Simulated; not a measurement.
# Ge under changes of volume

One of the cells (18.524 Å³/atom); the others are scaled copies at fixed shape and fractional positions:

```
Ge
1.0
    -2.57449    2.57449    1.39741
     2.57449   -2.57449    1.39741
     2.57449    2.57449   -1.39741
Ge
2
Direct
  0.50000 0.50000 0.00000
  0.25000 0.75000 0.50000
```

This isn't the form of Ge at room conditions, which is diamond.

```yaml
Program: an electronic-structure code
Functional: r2SCAN
Potentials_or_basis: all-electron LAPW, scalar-relativistic
Cutoff: 254 eV (chosen from the basis error)
Basis_error_allowed: 0.001 eV/atom
k_mesh: 11 × 11 × 11
Occupations: fermi-dirac, width 0.05 eV
Spin: no spin polarisation
```

```tsv
volume (Å³/atom)	energy over the lowest point (meV/atom)	pressure (GPa)
17.413	?	?
17.783	10.42	4.1
18.154	3.17	2.3
18.524	0.00	0.6
18.895	0.47	-0.9
19.265	4.18	-2.3
19.636	10.83	-3.5
```

Task: What does the run at 17.413 Å³/atom give?

Result: Energy over the lowest point 22.25 meV/atom; pressure 6.2 GPa.

Worked out: A Birch-Murnaghan fit of order 3 (a polynomial in V^(-2/3)) to the other rows has its minimum at 18.66 Å³/atom with B0 = V·E''(V) = 76 GPa and B' = 4.6 at fixed shape and positions, which overstates the stiffness. It gives 22.19 meV/atom at 17.413 Å³/atom, against the run's 22.25, and -dE/dV = 6.2 GPa, against 6.2.

Energies are extrapolated to zero smearing.

Timing: 7 timed runs behind this (r2SCAN single point; inputs of 2 atoms) needed 27 to 28 s of wall time each (median 27 s), on one thread of Arm Neoverse V1. Launch command: `dft run input.yaml --threads 1 --pin off --max-ram 3072MiB --backend cpu --events-out ev --progress --plain --runs-dir out`. The hosts were shared, and the program was a development build.
